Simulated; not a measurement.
Input, command and steps of a relaxation.

```yaml
crystal:
  lattice:
    - [2.6424238481, 1.52560412, 4.8459605984]
    - [-2.6424238481, 1.52560412, 4.8459605984]
    - [0.0, -3.05120824, 4.8459605984]
  atoms:
    - { symbol: Li, position: [0.63781, 0.63781, 0.63781] }
    - { symbol: Li, position: [0.36219, 0.36219, 0.36219] }
    - { symbol: Nb, position: [0.855609, 0.855609, 0.855609] }
    - { symbol: Nb, position: [0.144391, 0.144391, 0.144391] }
    - { symbol: O, position: [0.045837, 0.437851, 0.783916] }
    - { symbol: O, position: [0.783916, 0.045837, 0.437851] }
    - { symbol: O, position: [0.437851, 0.783916, 0.045837] }
    - { symbol: O, position: [0.954163, 0.562149, 0.216084] }
    - { symbol: O, position: [0.216084, 0.954163, 0.562149] }
    - { symbol: O, position: [0.562149, 0.216084, 0.954163] }
basis:
  ecutwfc: 500
kpoints:
  mp_grid: { grid: [6, 6, 6] }
hamiltonian:
  xc: r2scan
scf:
  occupations: { method: gaussian, width: 0.1 }
  lower_state_search: "off"
output:
  forces: true
  stress: true
  eigenvalues: true
relax:
  adjacent_minimum: "off"
  f_tol: 0.04
  max_steps: 70
  cell: { stress_tol: 0.4 }
```

```bash
dft run input.yaml --threads 1 --pin off --max-ram 3072MiB --backend cpu --events-out ev --progress --plain --runs-dir out
```

The calculation used an electronic-structure code, DFT r2SCAN, scalar-relativistic, plane waves, PAW.

Of 6 frames 6 are shown, positions in Å and forces in eV/Å; the SCF threshold varies from step to step. Steps run on the plane waves of an earlier cell, with a Pulay correction in the pressure. The basis is chosen afresh for the last frame, the zero of the energies, and at times for earlier ones too; energy and pressure step there, also at an unchanged geometry.

```xyz
10
Lattice="2.6424 1.5256 4.8460 -2.6424 1.5256 4.8460 0.0000 -3.0512 4.8460" Properties=species:S:1:pos:R:3:forces:R:3 pbc="T T T" step=1 free_energy_over_end_meV_per_atom=17.23 pressure_GPa=-8.83
Li    0.0000    0.0000    9.2724    0.0000    0.0000    0.1041
Li    0.0000    0.0000    5.2655    0.0000    0.0000   -0.1041
Nb    0.0000    0.0000   12.4387    0.0000    0.0000    0.2450
Nb    0.0000    0.0000    2.0991    0.0000    0.0000   -0.2450
O    -1.0359   -1.6540    6.1428    0.1664   -0.5930    0.6452
O     1.9503   -0.0701    6.1428    0.4304    0.4406    0.6452
O    -0.9144    1.7241    6.1428   -0.5968    0.1524    0.6452
O     1.0359    1.6540    8.3951   -0.1664    0.5930   -0.6452
O    -1.9503    0.0701    8.3951   -0.4304   -0.4406   -0.6452
O     0.9144   -1.7241    8.3951    0.5968   -0.1524   -0.6452
10
Lattice="2.6076 1.5055 4.7635 -2.6076 1.5055 4.7635 0.0000 -3.0109 4.7635" Properties=species:S:1:pos:R:3:forces:R:3 pbc="T T T" step=2 free_energy_over_end_meV_per_atom=0.77 pressure_GPa=0.36
Li    0.0000    0.0000    9.1336    0.0000    0.0000    0.0666
Li    0.0000    0.0000    5.1568    0.0000    0.0000   -0.0666
Nb    0.0000    0.0000   12.2194    0.0000    0.0000    0.0416
Nb    0.0000    0.0000    2.0710    0.0000    0.0000   -0.0416
O    -1.0197   -1.6361    6.0483   -0.0417    0.0789   -0.1354
O     1.9268   -0.0650    6.0483   -0.0474   -0.0756   -0.1354
O    -0.9071    1.7012    6.0483    0.0892   -0.0033   -0.1354
O     1.0197    1.6361    8.2421    0.0417   -0.0789    0.1354
O    -1.9268    0.0650    8.2421    0.0474    0.0756    0.1354
O     0.9071   -1.7012    8.2421   -0.0892    0.0033    0.1354
10
Lattice="2.6032 1.5029 4.7417 -2.6032 1.5029 4.7417 0.0000 -3.0059 4.7417" Properties=species:S:1:pos:R:3:forces:R:3 pbc="T T T" step=3 free_energy_over_end_meV_per_atom=0.02 pressure_GPa=0.13
Li    0.0000    0.0000    9.1038    0.0000    0.0000    0.0733
Li    0.0000    0.0000    5.1212    0.0000    0.0000   -0.0733
Nb    0.0000    0.0000   12.1709    0.0000    0.0000    0.0553
Nb    0.0000    0.0000    2.0541    0.0000    0.0000   -0.0553
O    -1.0218   -1.6305    6.0085   -0.0017   -0.0038    0.0115
O     1.9229   -0.0697    6.0085    0.0042    0.0005    0.0115
O    -0.9011    1.7001    6.0085   -0.0025    0.0034    0.0115
O     1.0218    1.6305    8.2165    0.0017    0.0038   -0.0115
O    -1.9229    0.0697    8.2165   -0.0042   -0.0005   -0.0115
O     0.9011   -1.7001    8.2165    0.0025   -0.0034   -0.0115
10
Lattice="2.6048 1.5039 4.7285 -2.6048 1.5039 4.7285 0.0000 -3.0078 4.7285" Properties=species:S:1:pos:R:3:forces:R:3 pbc="T T T" step=4 free_energy_over_end_meV_per_atom=-0.23 pressure_GPa=-0.09
Li    0.0000    0.0000    9.0987    0.0000    0.0000    0.0355
Li    0.0000    0.0000    5.0869    0.0000    0.0000   -0.0355
Nb    0.0000    0.0000   12.1419    0.0000    0.0000    0.0419
Nb    0.0000    0.0000    2.0437    0.0000    0.0000   -0.0419
O    -1.0232   -1.6300    5.9899   -0.0025   -0.0320    0.0185
O     1.9232   -0.0711    5.9899    0.0290    0.0138    0.0185
O    -0.9000    1.7011    5.9899   -0.0265    0.0182    0.0185
O     1.0232    1.6300    8.1957    0.0025    0.0320   -0.0185
O    -1.9232    0.0711    8.1957   -0.0290   -0.0138   -0.0185
O     0.9000   -1.7011    8.1957    0.0265   -0.0182   -0.0185
10
Lattice="2.6035 1.5031 4.7353 -2.6035 1.5031 4.7353 0.0000 -3.0062 4.7353" Properties=species:S:1:pos:R:3:forces:R:3 pbc="T T T" step=5 free_energy_over_end_meV_per_atom=-0.35 pressure_GPa=-0.06
Li    0.0000    0.0000    9.1324    0.0000    0.0000    0.0050
Li    0.0000    0.0000    5.0734    0.0000    0.0000   -0.0050
Nb    0.0000    0.0000   12.1626    0.0000    0.0000    0.0238
Nb    0.0000    0.0000    2.0432    0.0000    0.0000   -0.0238
O    -1.0256   -1.6298    5.9985    0.0095   -0.0311    0.0111
O     1.9243   -0.0732    5.9985    0.0222    0.0238    0.0111
O    -0.8987    1.7031    5.9985   -0.0317    0.0073    0.0111
O     1.0256    1.6298    8.2073   -0.0095    0.0311   -0.0111
O    -1.9243    0.0732    8.2073   -0.0222   -0.0238   -0.0111
O     0.8987   -1.7031    8.2073    0.0317   -0.0073   -0.0111
10
Lattice="2.6035 1.5031 4.7353 -2.6035 1.5031 4.7353 0.0000 -3.0062 4.7353" Properties=species:S:1:pos:R:3:forces:R:3 pbc="T T T" step=6 free_energy_over_end_meV_per_atom=0.00 pressure_GPa=-0.03
Li    0.0000    0.0000    9.1324    0.0000    0.0000    0.0050
Li    0.0000    0.0000    5.0734    0.0000    0.0000   -0.0050
Nb    0.0000    0.0000   12.1626    0.0000    0.0000    0.0233
Nb    0.0000    0.0000    2.0432    0.0000    0.0000   -0.0233
O    -1.0256   -1.6298    5.9985    0.0093   -0.0308    0.0108
O     1.9243   -0.0732    5.9985    0.0220    0.0235    0.0108
O    -0.8987    1.7031    5.9985   -0.0313    0.0073    0.0108
O     1.0256    1.6298    8.2073   -0.0093    0.0308   -0.0108
O    -1.9243    0.0732    8.2073   -0.0220   -0.0235   -0.0108
O     0.8987   -1.7031    8.2073    0.0313   -0.0073   -0.0108
```

It took 92 s on 1 thread of Intel(R) Xeon(R) Platinum 8488C (Sapphire Rapids), with other jobs on the host, peak memory 0.96 GiB.

The k mesh is coarse.